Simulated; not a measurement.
**Ga₂Se₃, one structure, two calculations**

Cell: a COD entry, ions relaxed with PBE at fixed cell.

```xyz
10
Lattice="3.3300 -5.8250 0.0000 3.3300 5.8250 0.0000 -2.0713 0.0000 6.3297" Properties=species:S:1:pos:R:3 pbc="T T T"
Ga    1.0703    2.9405    6.2992
Ga    2.1059   -2.9405    3.1343
Ga    3.3364   -0.9976   -0.0106
Ga    2.3007    0.9976    3.1543
Se    2.1805   -3.0732    0.6710
Se    1.1449    3.0732    3.8358
Se    1.9515    0.9126    0.7087
Se    0.9158   -0.9126    3.8735
Se    5.5087   -0.9332    0.8921
Se    4.4730    0.9332    4.0569
```

Atoms are numbered from 1 in the order listed; like atoms form one site, named after its first atom.

First run. All values are calculated (DFT, PBE, plane waves and PAW, scalar-relativistic, 420 eV cutoff, Γ-centred 8×8×7 k-points, Fermi–Dirac smearing 0.02 eV), not measured.

```
site  atom  V_zz (10²¹ V/m²)     η
 Ga1     1             -4.47  0.36
 Ga3     3             -5.10  0.18
 Se5     5            -17.42  0.07
 Se7     7            -15.92  0.03
 Se9     9             -33.8  0.37
```

Second run. The same atoms and settings, except that the functional is LDA.

(1) Given the first result, estimate the second.

Results:

(1) 

```csv
site,atom,V_zz,η,change of V_zz
Ga1,1,-4.41,0.37,+0.06
Ga3,3,-5.02,0.18,+0.08
Se5,5,-17.19,0.07,+0.23
Se7,7,-15.74,0.03,+0.18
Se9,9,-33.6,0.36,+0.22
```

The largest change of V_zz is on Se5, from -17.42 to -17.19. In per cent, |V_zz| changes by -2 to -1 on Ga, -1 on Se (all sites that start above 0.5).

For the second run: The largest force is 0.3 eV/Å, so the atoms aren't at the calculated equilibrium and relaxing them would move these values.

Of two timed runs behind this (inputs of 10 atoms), the shorter needed 50 s of wall time and the longer 2.3 min, on 4 threads of AMD EPYC 9R14 (Zen 4). Launch command: `dft run input.yaml --threads 4 --pin off --max-ram 8192MiB --backend cpu --events-out ev --progress --plain --runs-dir out`. The hosts were shared, so the times are rough. The program was a development build.
